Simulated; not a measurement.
Crystal: AlAs.

```
As Al
1.0
     0.00000    2.83040    2.83040
     2.83040    0.00000    2.83040
     2.83040    2.83040    0.00000
As Al
1 1
Direct
  0.75000 0.75000 0.75000
  0.00000 0.00000 0.00000
```

* Program: an electronic-structure code
* Task: relaxation of cell and atoms
* Functional: RPBE
* Dispersion: D3(BJ)
* Potentials or basis: all-electron LAPW, scalar-relativistic
* Basis error allowed: 0.001 eV/atom
* k mesh: 8 × 8 × 8
* Occupations: fermi-dirac, width 0.05 eV
* Spin: no spin polarisation

At the start: volume 22.67 Å³/atom.

Task: How do energy, volume and symmetry change on relaxing?

Result: Over 5 steps the energy falls by 38.2 meV/atom and the volume is 20.80 Å³/atom (-8.3 %); space group F-43m (No. 216, to 0.05 Å).

The path:
| step | energy change (eV) | largest force (eV/Å) | volume (Å³) |
| --- | --- | --- | --- |
| 1 | 0.0000 | 0.0000 | 45.35 |
| 2 | -0.0746 | 0.0000 | 42.15 |
| 3 | -0.0764 | 0.0000 | 41.53 |
| 4 | -0.0764 | 0.0000 | 41.61 |
| 5 | -0.0764 | 0.0000 | 41.61 |

Final structure:
```yaml
crystal:
  lattice:
    - [0.00000, 2.75026, 2.75026]
    - [2.75026, 0.00000, 2.75026]
    - [2.75026, 2.75026, 0.00000]
  atoms:
    - { symbol: As, position: [0.75000, 0.75000, 0.75000] }
    - { symbol: Al, position: [0.00000, 0.00000, 0.00000] }
```

Run time: the RPBE+D3(BJ) cell relaxation behind this (2 atoms in its input) needed 47 s on one thread of Intel Xeon at 2.5 GHz (Skylake/Cascade Lake), with a peak memory of 0.31 GiB. Launch command: `dft run input.yaml --threads 1 --pin off --max-ram 3072MiB --backend cpu --events-out ev --progress --plain --runs-dir out`. The host was shared with other jobs. The program was a development build.
